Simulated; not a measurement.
# What settings do to one calculation: H started on an O site in spinel MgGa2O4, 14 atoms, charge +1

unnamed code (PAW, plane waves), atoms fixed. The base input:

```yaml
crystal:
  lattice:
    - [0.000000, 4.179984, 4.179984]
    - [4.179984, 0.000000, 4.179984]
    - [4.179984, 4.179984, 0.000000]
  atoms:
    - { symbol: Mg, position: [0.127936, 0.110925, 0.129866] }
    - { symbol: Mg, position: [0.865995, 0.894105, 0.867236] }
    - { symbol: Ga, position: [0.493195, 0.522706, 0.482532] }
    - { symbol: Ga, position: [0.487467, 0.496141, 0.020296] }
    - { symbol: Ga, position: [0.496206, 0.981781, 0.521753] }
    - { symbol: Ga, position: [0.012311, 0.480258, 0.503774] }
    - { symbol: O, position: [0.272175, 0.259589, 0.252341] }
    - { symbol: O, position: [0.272238, 0.720022, 0.261124] }
    - { symbol: O, position: [0.728007, 0.273831, 0.245661] }
    - { symbol: O, position: [0.745657, 0.737496, 0.277162] }
    - { symbol: O, position: [0.750575, 0.737104, 0.748402] }
    - { symbol: O, position: [0.728100, 0.283662, 0.755995] }
    - { symbol: O, position: [0.296855, 0.744750, 0.736147] }
    - { symbol: H, position: [0.242820, 0.294649, 0.733747] }
kpoints:
  mp_grid: { grid: [2, 2, 2], shift: [0.5, 0.5, 0.5] }
hamiltonian:
  xc: pbesol
total_charge: 1
scf:
  occupations: { method: fermi_dirac, width: 0.01 }
output:
  forces: true
  eigenvalues: true
  populations: true
  charged_corrections: { epsilon: 9.5 }
```

Command:

```sh
dft run in.yaml --threads 8 --pin off --max-ram 13300MiB --runs-dir r --events-out ev --progress --plain
```

It converged in 11 iterations and 0.9 s of wall time on a shared host; largest force component 2.69 eV/Å. The cutoff was the default, 420 eV. The base isn't a converged reference: it has few k points, and its atoms are unrelaxed. Each run below changes the keys shown and caps the iterations.

| run | changed | ending | iterations | free energy less the base (meV per atom) | rms change of forces (eV/Å) | change of pressure (GPa) | wall time (s, shared host) |
| --- | --- | --- | --- | --- | --- | --- | --- |
| 1 | dr2_threshold 0.01, mixing beta 0.03, max_iter 90 | converged | 6 | 0.0 | 0.003 | – | 0.7 CPU |
| 2 | width 0.2 eV, ecutrho_ratio 8, n_extra_bands 60, max_iter 70 | converged | 10 | 0.0 | 0.000 | – | 1.3 CPU |
| 3 | mixing algorithm msr1, max_iter 100 | converged | 11 | 0.0 | 0.000 | – | 0.7 CPU |
| 4 | width 0.5 eV, max_iter 90 | converged | 10 | -5.3 | 0.077 | – | 0.7 CPU |
| 5 | accuracy high, mixing beta 1.5, max_iter 100 | refused | – | – | – | – | – |
| 6 | max_iter 9 | not converged | – | – | – | – | – |
| 7 | width 0.001 eV, dispersion rvv10, max_iter 90, total_charge -1 | refused | – | – | – | – | – |
| 8 | initial_magnetization 1, n_extra_bands 60, max_iter 70 | converged | 16 | 0.0 | 0.000 | – | 1.9 CPU |
| 9 | dr2_threshold 0.001, accuracy low (cutoff and grids as in the base), xc pbe0, max_iter 80 | converged | 24 | other zero | 0.224 | – | 7.8 CPU |
| 10 | mixing algorithm linear, max_iter 2 | refused | – | – | – | – | – |

«Other zero»: another functional, charge or dispersion term moves the zero of energy, so the difference says nothing of accuracy.

Runs with exact exchange count the iterations of all their loops.

Problem. Which changes leave the result alone, and which of the same physical model moves the forces most?

Solution. The forces move by under 0.002 eV/Å in runs 2, 3, 8. Run 4 (width 0.5 eV, max_iter 90) moves them most among the runs with the same functional, charge and dispersion term, by 0.077 eV/Å.

Problem. Why did some runs give no result?

Solution. - run 5: invalid value for `scf.mixing.beta`: must be finite and in (0, 1]; got 1.5
- run 6: did not converge after 9 iterations: dr2 = 3.83e-7 (threshold 1.00e-7), under the density mixer `msr1`, which `scf.mixing.algorithm: auto` chose by the deck's other keys (type `scf.mixing.algorithm: msr1` to keep it);
- run 7: inconsistent input (hamiltonian.dispersion, hamiltonian.xc): `dispersion: rvv10` has no transferable b for PBE exchange — Sabatini et al. (2013) fitted b=6.3 to rPW86, and the PBE refits of Peng & Perdew (2017) are task-dependent (b=6.6 S22 / b=10.0 layered). …
- run 10: YAML parse error: error: line 29 column 24: unknown variant `linear`, expected one of auto, anderson, broyden, msr1

Hardware for the timed runs behind this: 8 threads of Intel Xeon 6975P-C. The machines were shared with other jobs. The program was a development build.
